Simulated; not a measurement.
# Structures of Ta3Mo: which is lowest?

Plane-wave DFT with scalar-relativistic PAW potentials, cutoff 420 eV, Γ-centred meshes chosen by cell and gap, Gaussian smearing with energies taken to zero width. Every cell was relaxed (cell and atoms) in a run of its own, within the symmetry of its start. Functional: PBE.

Relaxed structures (starts from databases or built by putting these elements on another compound's sites):
A. Fm-3m, 4 atoms in the computed cell, a = 6.547 Å; sites (symmetry × multiplicity) Ta -43m × 8 + m-3m × 4, Mo m-3m × 4; start: built
B. I4/mmm, 4 atoms in the computed cell, a = 3.868 Å, c = 9.582 Å; sites (symmetry × multiplicity) Ta -4m2 × 4 + 4/mmm × 2, Mo 4/mmm × 2; start: built

Problem. Rank them by energy. Could pressure change the order?

Solution.
```csv
structure,group,E − E(lowest) (meV/atom),V (Å³/atom),gap on mesh (eV)
A,Fm-3m,0.0,17.54,0.00
B,I4/mmm,207,17.92,0.00
```

A is lowest, 207 meV/atom under B. The lowest is also the densest of these, so pressure wouldn't bring one of the others in at first order. Other structures may lie lower than all of these, and vibrations aren't counted.

Spin-orbit coupling is left out, which matters for the bands of heavy elements.

Cost: of two timed runs behind this (PBE cell relaxation; inputs of 4 atoms), the shorter took 30 s of wall time and the longer 3.2 min, on one thread of Arm Neoverse V2. Launch command: `dft run input.yaml --threads 1 --pin off --max-ram 2560MiB --backend cpu --events-out ev --progress --plain --runs-dir out`. The hosts were shared, and the program was a development build.
